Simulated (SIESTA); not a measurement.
Runs of SIESTA 5.4.2 on BaO. Symmetry: Fm-3m, No. 225, cubic system. The conventional cell has a = 5.500 Å, b = 5.500 Å, c = 5.500 Å, α = 90.00°, β = 90.00°, γ = 90.00°. Ba (site symmetry m-3m) is surrounded by 6 O at 2.75 Å. Around O (site symmetry m-3m) lie 6 Ba at 2.75 Å. 

```csv
task,level,potentials or basis,gap on the mesh (eV),pressure (GPa),V0 of scaled cells (Å³/atom),B0 (GPa)
band structure,PBEsol,"PseudoDojo 0.4 standard (PBEsol files), DZP (energy shift 0.003 Ry; two zetas on semicore shells; d shell added on Ba)",(c),0.5,-,-
equation of state,PBEsol,"PseudoDojo 0.4 standard (PBEsol files), DZP (energy shift 0.003 Ry; two zetas on semicore shells; d shell added on Ba)",-,-,(a),85
equation of state,LDA,"PseudoDojo 0.4 standard (LDA files), DZP (energy shift 0.003 Ry; two zetas on semicore shells; d shell added on Ba)",-,-,20.33,93
band structure,LDA,"PseudoDojo 0.4 standard (LDA files), DZP (energy shift 0.003 Ry; two zetas on semicore shells; d shell added on Ba)",1.74,(b),-,-
```

Alike in all rows: no spin polarisation; cell as given; k mesh 8 × 8 × 8; smearing fermi-dirac 0.05 eV; grid cutoff 800 Ry; energy shift 0.003 Ry.

**Question.** Estimate the missing entries.

**Answer.** (a) 20.92; (b) -2.0; (c) 1.77.

Caveats: this set's barium file shifts pressures by up to 1 GPa against other sets; the basis of atomic orbitals isn't converged, which shifts pressures, moduli and gaps; spin-orbit coupling is left out, which moves the levels of the heavy elements (some runs).

A k mesh can miss the band edges, and the runs leave out spin-orbit coupling on Ba.

Runs at the PBE level aren't shown here.

Wall times with 2 atoms in the input: LDA band structure, 39 s; PBEsol band structure, 41 s; LDA equation of state, 3.9 min; PBEsol equation of state, 4.9 min. They ran on one thread of various Arm Neoverse and Intel Xeon processors. This isn't a like-for-like benchmark. The hosts were shared, so the times are rough.
